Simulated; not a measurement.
Runs of the program on YbNi2. The structure is cubic, space group Fd-3m (No. 227). Conventional cell: a = 7.099 Å, b = 7.099 Å, c = 7.099 Å, α = 90.00°, β = 90.00°, γ = 90.00°. Yb (site symmetry -43m) is surrounded by 12 Ni at 2.94 Å and 4 Yb at 3.07 Å. Ni (site symmetry -3m) has 6 Ni at 2.51 Å as nearest neighbours.

```tsv
task	level	spin	cell	k mesh	smearing	points for each segment of the path	gap on the mesh (eV)	pressure (GPa)	moment (μB)	relaxed volume (Å³/atom)
relaxation of cell and atoms	PBEsol+D4	collinear, ferromagnetic start	relaxed	7 × 7 × 7	fermi-dirac 0.05 eV	-	none	0.0	0.00	14.03
band structure	PBE	non-collinear, ferromagnetic start, SOC	as given	5 × 5 × 5	fermi-dirac 0.05 eV	14	none	1.5	(a)	-
relaxation of cell and atoms	PBE+D3(BJ)	collinear, ferromagnetic start	relaxed	7 × 7 × 7	fermi-dirac 0.05 eV	-	-	0.0	0.00	14.50
single point	PBE	collinear, ferromagnetic start	as given	7 × 7 × 7	gaussian 0.013 eV	-	none	2.0	0.97	-
single point	PBE	collinear, ferromagnetic start	as given	7 × 7 × 7	gaussian 0.014 eV	-	none	(b)	0.97	-
relaxation of cell and atoms	PBE+D4	collinear, ferromagnetic start	relaxed	7 × 7 × 7	fermi-dirac 0.05 eV	-	-	0.0	0.00	14.66
```

Alike in all rows: potentials or basis built-in PAW; cutoff (eV) 420.

Q: Estimate the missing entries.

A: (a) 0.09; (b) 1.9.

Caveats: without U or exact exchange the f levels are misplaced, which can close gaps and shift moments and volumes; spin-orbit coupling is left out, which moves the levels of the heavy elements (some runs); the starting moments weren't kept (some runs); the plane-wave basis is chosen anew once the cell has moved, so the energies of steps on either side of that aren't comparable (some runs); pairwise dispersion overbinds metals, which lowers pressure and volume (some runs); the PAW data sets come from PBE, with cores solved anew for the run's functional, which leaves a small shift of forces and pressure (some runs); the thresholds are loose for stress (some runs).

A k mesh can miss the band edges, and rows without SOC leave out spin-orbit coupling on Yb.

A gap of «none» marks a metal or a gap under the smearing width.

Wall-clock times with 6 atoms in the input: PBE single point (2 runs), 46 to 49 s each; PBE+D4 cell relaxation, 2.7 min; PBEsol+D4 cell relaxation, 2.7 min; PBE+D3(BJ) cell relaxation, 2.9 min; PBE band structure with spin-orbit coupling, 17 min. They ran on 2 threads of Intel Xeon at 2.5 GHz (Skylake/Cascade Lake). Launch command: `dft run input.yaml --threads 2 --pin off --max-ram 5632MiB --backend cpu --events-out ev --progress --plain --runs-dir out`. The times give a sense of scale, and aren't a controlled comparison. The hosts were shared, and the program was a development build.
